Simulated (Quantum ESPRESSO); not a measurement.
The system is V.

```
CELL_PARAMETERS angstrom
2.60429 0.00000 0.00000
-1.30215 2.25538 0.00000
0.00000 0.00000 4.72334
ATOMIC_POSITIONS crystal
V 0.33333 0.66667 0.25000
V 0.66667 0.33333 0.75000
```

This isn't the form of V at room conditions, which is bcc.

Base run:

```yaml
Program: Quantum ESPRESSO 7.5
Functional: PBEsol
Potentials_or_basis: GBRV 1.5 PBEsol
Cutoff: 612 eV
Density_cutoff: 4898 eV
k_mesh: 12 × 12 × 6
Occupations: fermi-dirac, width 0.05 eV
Spin: collinear spin, antiferromagnetic start
Starting_moments: "[2.0, -2.0] μB"
Hubbard_terms: V d U = 3 eV
```

Its results: band gap on the k mesh none (metal or under the smearing width); pressure 28.7 GPa; net moment 0.00 μB per cell.

Question: The run is repeated on the same cell with these changes: hubbard terms from V d U = 3 eV to none. What comes out?

Answer: Band gap on the k mesh none (metal or under the smearing width); pressure -7.4 GPa; net moment 0.00 μB per cell.

Caveats: the pressure on the cell as given is tens of GPa (some runs); the U is typed as a test and isn't derived for this compound (some runs).

Wall time of the runs with 2 atoms in the input: PBEsol single point, 26 s; PBEsol+U single point, 79 s. They ran on 2 MPI ranks of Intel Xeon 6975P-C (Granite Rapids). The times give a sense of scale, and aren't a controlled comparison. The hosts were shared with other jobs, which can slow a run.
